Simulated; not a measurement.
NiSe (Sederholmite) under changes of volume

One of the cells (15.545 Å³/atom); the others are scaled copies at fixed shape and fractional positions:

```xyz
4
Lattice="3.6613 0.0000 0.0000 -1.8307 3.1708 0.0000 0.0000 0.0000 5.3562" Properties=species:S:1:pos:R:3 pbc="T T T"
Se    1.8307    1.0569    4.0171
Se    0.0000    2.1139    1.3391
Ni    0.0000    0.0000    2.6781
Ni    0.0000    0.0000    0.0000
```

- Program: an electronic-structure code
- Functional: BLYP
- Potentials or basis: built-in PAW
- Cutoff: 420 eV (not typed: the program's choice for these potentials)
- k mesh: 8 × 8 × 5
- Occupations: fermi-dirac, width 0.05 eV
- Spin: collinear spin, ferromagnetic start
- Starting moments: [0.0, 0.0, 1.0, 1.0] μB

```tsv
volume (Å³/atom)	energy over the lowest point (meV/atom)	pressure (GPa)
14.613	?	?
14.923	66.74	13.7
15.234	43.14	10.6
15.545	25.23	7.9
15.856	12.41	5.4
16.167	4.16	3.2
16.478	0.00	1.2
```

Task: What does the run at 14.613 Å³/atom give?

Result: Energy over the lowest point 96.67 meV/atom; pressure 17.2 GPa.

Worked out: A Birch-Murnaghan fit of order 3 (a polynomial in V^(-2/3)) to the other rows has its minimum at 16.68 Å³/atom, just outside them, with B0 = V·E''(V) = 95 GPa and B' = 4.8 at fixed shape and positions, which overstates the stiffness. It gives 96.59 meV/atom at 14.613 Å³/atom, against the run's 96.67, and -dE/dV = 17.2 GPa, against 17.2.

Energies are extrapolated to zero smearing.

Caveats: the PAW data sets come from PBE, with cores solved anew for the run's functional, which leaves a small shift of forces and pressure; the starting moments weren't kept.

Time and hardware: 7 timed runs behind this (BLYP single point; inputs of 4 atoms) took 16 to 24 s of wall time each (median 20 s), on 2 threads of Intel Xeon at 2.5 GHz (Skylake/Cascade Lake). Launch command: `dft run input.yaml --threads 2 --pin off --max-ram 5120MiB --backend cpu --events-out ev --progress --plain --runs-dir out`. The hosts were shared, and the program was a development build.
